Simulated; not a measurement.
PbS: phonon entropy and phonon heat capacity against temperature

Results calculated with an electronic-structure code, not measured. Harmonic phonon free energy (zero-point part included), entropy and heat capacity at constant volume from interpolated force constants; periodic cell, basis, potentials, k mesh and filling as listed.

Structure of every row (space group R3m, No. 160):
```
cell vectors (Å)
   2.1127     1.2197     3.4519
  -2.1127     1.2197     3.4519
   0.0000    -2.4395     3.4519
atoms (fractions of the cell vectors)
Pb  0.98057  0.98057  0.98057
S   0.47504  0.47504  0.47504
```

Settings of every row: functional r2SCAN; dispersion none; potentials PAW; wave cutoff 530 eV; density cutoff 2120 eV; k mesh 6x6x6; k shift 0x0x0; occupations fixed; smearing width 0 eV; spin none; phonon method finite displacements; phonon supercell 2x2x2; dipole term of polar modes left out.

Limits: coarse k mesh, up to 40 meV an atom off; no field term in a polar crystal; volume not checked for rest; no spin-orbit coupling, which can matter with elements this heavy; the cell comes from a prototype or a list of computed structures and needn't be the stable phase.

| row | temperature (K) | phonon entropy (k_B/atom) | phonon heat capacity (k_B/atom) | phonon free energy (meV/atom) |
| --- | --- | --- | --- | --- |
| 1 | 150 | 3.655 | 2.717 | -4.53 |
| 2 | 200 | 4.454 | 2.833 | -22.07 |
| 3 | 250 | ? | ? | ? |
| 4 | 300 | 5.623 | 2.923 | -65.81 |
| 5 | 350 | 6.076 | 2.943 | -91.03 |
| 6 | 400 | 6.469 | 2.956 | -118.08 |
| 7 | 450 | 6.818 | 2.965 | -146.72 |
| 8 | 500 | 7.131 | 2.972 | -176.78 |

Question: what phonon entropy and phonon heat capacity should row 3 give?

Worked fit of phonon entropy. Entropy rises as the heat capacity times the change of ln T, so take t = ln(T / 300 K). The shown rows have t = -0.6931, -0.4055, 0, 0.1542, 0.2877, 0.4055, 0.5108. Least squares give phonon entropy = 5.6226 + 2.9087 × t + 0.0956 × t² k_B/atom; a straight line predicts inner rows, each left out in turn, worse (root mean square 0.014 against 0.0039 k_B/atom). The rows lie off it by 0.002, -0.005, 0.000, 0.003, 0.002, 0.000, -0.002 (root mean square 0.0026 k_B/atom), a smooth pattern that one more power would take up: the form is only approximate. The slope at t = 0, 2.91 k_B/atom, estimates the heat capacity at 300 K. The withheld row has t = -0.1823, so the fit gives 5.6226 + 2.9087 × (-0.1823) + 0.0956 × (-0.1823)² = 5.096 k_B/atom.

The calculation gave 5.093 k_B/atom. The fit lies 0.003 k_B/atom (0.086 % of the column's range) above it; its largest miss of a shown row is 0.005 k_B/atom.

Worked fit of phonon heat capacity. At high temperature a harmonic heat capacity falls short of its limit by a term in 1/T², so take t = (100 K / T)². The shown rows have t = 0.44444, 0.25, 0.11111, 0.08163, 0.0625, 0.04938, 0.04. Least squares give phonon heat capacity = 2.9997 − 0.7074 × t + 0.1605 × t² k_B/atom; a straight line predicts inner rows, each left out in turn, worse (root mean square 0.0027 against 0.00024 k_B/atom). All shown rows lie on it to the printed digit. The constant, 2.9997 k_B/atom, is to be held against the harmonic limit of 3 k_B an atom. The withheld row has t = 0.16, so the fit gives 2.9997 − 0.7074 × (0.16) + 0.1605 × (0.16)² = 2.891 k_B/atom.

The calculation gave 2.891 k_B/atom. The fit meets it to the printed digit.

The other values of row 3: phonon free energy -42.69 meV/atom.

The run behind this (2 atoms in its input) took 16 min of wall time on one thread of Arm Neoverse N1. The host was shared with other jobs. The program was a development build.
